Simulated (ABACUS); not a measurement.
Crystal: HgS.

```
CELL_PARAMETERS angstrom
0.00000 2.92585 2.92585
2.92585 0.00000 2.92585
2.92585 2.92585 0.00000
ATOMIC_POSITIONS crystal
Hg 0.00000 0.00000 0.00000
S 0.75000 0.75000 0.75000
```

Measurements of this composition are mostly on another form, of space group No. 152.

* Program: ABACUS 3.10.1
* Task: single point
* Functional: PBE
* Potentials or basis: PseudoDojo NC SR 0.4.1 PBE standard
* Cutoff: 1361 eV
* Density cutoff: 5442 eV
* Basis: DZP LCAO (the cutoffs set its grid)
* k mesh: 8 × 8 × 8
* Occupations: fermi-dirac, width 0.05 eV
* Spin: no spin polarisation

On this cell: pressure 5.0 GPa; largest force zero by symmetry; band gap on the k mesh none (metal or under the smearing width).

The same run follows on a disturbed copy (atoms moved at random, drawn with an rms of 0.05 Å):

```xyz
2
Lattice="0.0000 2.9259 2.9259 2.9259 0.0000 2.9259 2.9259 2.9259 0.0000" Properties=species:S:1:pos:R:3 pbc="T T T"
Hg   -0.0273   -0.0091    0.0143
S     4.4087    4.4046    4.3639
```

What changes?

The energy (extrapolated to zero smearing) moves by +3.8 meV/atom; pressure 5.1 GPa; largest force 0.221 eV/Å; band gap on the k mesh none (metal or under the smearing width).

Forces in eV/Å, atoms in the order of the input:
```
Hg   0.166  0.063 -0.131
S   -0.166 -0.063  0.131
```

Stress tensor (GPa, compression positive):
```
 5.04 -0.81  0.43
-0.81  5.10  1.01
 0.43  1.01  5.07
```

Caveats: the atomic orbitals were generated for these runs and aren't a published set; the basis of atomic orbitals isn't converged, which shifts pressures, moduli and gaps.

Timing: of two timed runs behind this (PBE single point; inputs of 2 atoms), the shorter needed 4 s of wall time and the longer 6.7 s, on 4 MPI ranks of AMD EPYC 9B14 (Zen 4). Launch command: `OMP_NUM_THREADS=1 mpirun -np 4 abacus > log`. The hosts were shared with other jobs, which can slow a run.
